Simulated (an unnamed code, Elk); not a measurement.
unnamed-code LAPW against Elk on GaP

```
Ga P
1.0
     0.00000    2.72525    2.72525
     2.72525    0.00000    2.72525
     2.72525    2.72525    0.00000
Ga P
1 1
Cartesian
  0.0000 0.0000 0.0000
  4.0879 4.0879 4.0879
```

Atoms are numbered in the order listed.

The cell is COD entry 9008846, as deposited and not checked against the literature; nothing was relaxed.

Levels of theory: DFT, PBE, all-electron LAPW, scalar-relativistic (unnamed code); DFT, PBE, all-electron APW+lo, Dirac cores, scalar-relativistic bands (Elk 11.2.3 with local patches).

For LAPW: a Γ-centred 10×10×10 k mesh, Fermi–Dirac smearing of 0.05 eV, basis error target 0.5 meV/atom, no spin polarisation. Elk uses a Γ-centred 10×10×10 k mesh, Fermi–Dirac smearing of 0.0272 eV, R·Kmax = 8 on the mean sphere radius, lmax = 10; local orbitals for empty d or f shells were added to the species files.

Levels are in eV from the valence-band top of each run, named by the unnamed code's filling and matched by band index.

```json
{"quantity": "band gap (eV)", "unnamed code": "1.597", "Elk": "1.593", "difference": "-0.004"}
{"quantity": "third level below zero at U (-0.375, -0.375, 0.250)", "unnamed code": "-6.542", "Elk": "-6.549", "difference": "-0.007"}
{"quantity": "highest filled level at U (-0.375, -0.375, 0.250)", "unnamed code": "-2.253", "Elk": "-2.256", "difference": "-0.003"}
{"quantity": "lowest empty level at U (-0.375, -0.375, 0.250)", "unnamed code": "2.191", "Elk": "2.190", "difference": "-0.001"}
{"quantity": "third level below zero at K (-0.375, 0.000, 0.375)", "unnamed code": "-6.542", "Elk": "-6.549", "difference": "-0.007"}
{"quantity": "highest filled level at K (-0.375, 0.000, 0.375)", "unnamed code": "-2.253", "Elk": "-2.256", "difference": "-0.003"}
{"quantity": "lowest empty level at K (-0.375, 0.000, 0.375)", "unnamed code": "2.191", "Elk": "2.190", "difference": "-0.001"}
{"quantity": "third level below zero at W (-0.500, -0.250, 0.250)", "unnamed code": "-6.544", "Elk": "-6.552", "difference": "-0.008"}
{"quantity": "highest filled level at W (-0.500, -0.250, 0.250)", "unnamed code": "-3.418", "Elk": "-3.421", "difference": "-0.003"}
{"quantity": "lowest empty level at W (-0.500, -0.250, 0.250)", "unnamed code": "4.703", "Elk": "4.705", "difference": "+0.002"}
```

(1) How closely do the listed levels (all under 8 eV) agree, and where least?

Results:

(1) On average within 4 meV; the largest difference is 8 meV, for the third level below zero at W (-0.500, -0.250, 0.250). Mesh, smearing or basis can differ between the runs, so the differences give a measure of numerical error and don't rank the programs.

Wall-clock with 2 atoms in the input: unnamed code, 25 s on one thread (processor not recorded). Time covers all that its run computed. Some hosts were shared, and the unnamed code was a development build.
